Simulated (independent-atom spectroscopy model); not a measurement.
NbInSe₂: microprobe k-ratios

Material: NbInSe₂, density 6.293 g/cm³ (from a DFT-relaxed cell). Simulated microprobe data: single-scattering Monte Carlo (8000 tracks, Dirac elastic cross sections, Joy-Luo stopping), k-ratios against notional pure-element standards, absorption on the way out, no fluorescence or Coster-Kronig feeding. H to Be give no line.

Beam 20 keV at normal incidence, take-off angle 40°.

```csv
line,mass share (%),k-ratio,k / mass fraction,escaping fraction,mean depth (nm)
Nb Lα,25.4,0.182,0.72,0.53,450
In Lα,31.4,0.259,0.82,0.70,430
Se Lα,43.2,0.296,0.69,0.44,470
```

Run: 1.0 s of CPU time on 1 thread of Intel(R) Xeon(R) Processor @ 2.60GHz (shared host), peak memory 0.87 GiB. The time includes the standards where they had not yet been cached.
